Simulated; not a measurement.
**BAsO$_{4}$: reading a single point**

```yaml
crystal:
  lattice:
    - [0.00000, 4.49826, 0.00000]
    - [4.49826, 0.00000, 0.00000]
    - [2.24913, 2.24913, -3.43174]
  atoms:
    - { symbol: O, position: [0.40589, 0.29022, 0.73524] }
    - { symbol: O, position: [0.70978, 0.14113, 0.26476] }
    - { symbol: O, position: [0.85887, 0.97454, 0.73524] }
    - { symbol: O, position: [0.02546, 0.59411, 0.26476] }
    - { symbol: As, position: [0.00000, 0.00000, 0.00000] }
    - { symbol: B, position: [0.75000, 0.25000, 0.50000] }
```

The numbers come from plane-wave PAW DFT: PBE, no spin polarisation, 420 eV, 7×7×7 Γ-centred k points, fermi-dirac occupations (width 0.1 eV). Nothing was relaxed.

**Band edges.** Within 0.7 eV of the edges, the states project mainly on O p (97 %) below the gap and on As s (37 %), O p (34 %) and O s (15 %) above it.
**Stress.** The pressure is 4.6 GPa (compression positive), so with the atoms held at these fractions the cell would first expand; the forces are large, so a full relaxation may end otherwise.
**Formation energy.** -1.66 eV an atom against the elements' usual phases (free molecules for gases, crystals otherwise, with no correction for O₂ or N₂), so it is bound against them; other compounds may still compete. Relaxing would lower it.
**Electronic structure.** The gap is 4.84 eV, indirect (the least direct gap found is 5.32 eV).

Origin: a database entry at a rescaled volume.

The run behind this (6 atoms in its input) took 80 s on one thread (processor not recorded). The program was a development build.
